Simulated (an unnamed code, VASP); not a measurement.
Ta2C: VASP beside the unnamed code

```
CELL_PARAMETERS angstrom
3.08702 0.00000 0.00000
-1.54351 2.67344 0.00000
0.00000 0.00000 4.92700
ATOMIC_POSITIONS crystal
Ta 0.33333 0.66667 0.25621
Ta 0.66667 0.33333 0.74379
C 0.00000 0.00000 0.00000
```

Alike in both runs: functional BLYP; dispersion D3(BJ); k mesh 4 × 4 × 2; occupations fermi-dirac, width 0.01 eV; no spin polarisation.

The unnamed code relaxed the structure, and its values are those at the end. VASP's run is a single point on that final structure, the one shown.

```csv
,VASP,unnamed code
version,VASP 6.6.1,unnamed code
potentials or method,"VASP PAW PBE potentials, release 64 (Ta_pv, C)","plane waves, PAW"
plane-wave cutoff (eV),520,420
valence electrons in the cell,26,30
```

```csv
,VASP,unnamed code,unnamed code less VASP
pressure (GPa),1.7,0.0,-1.73
rms of the force components (eV/Å),0.025,0.000,-0.0252
dispersion energy (meV/atom),-1251.2,-1251.4,-0.18
```

The two sets of potentials don't hold the same shells in valence.

Caveats: the k mesh is coarse (spacing up to 0.64 Å⁻¹), so the values aren't converged; the PAW data sets were made with another functional, which shifts forces and pressure a little (VASP); pairwise dispersion overbinds metals, which lowers pressure and volume. Spin-orbit coupling is left out, which matters for the levels of Ta.
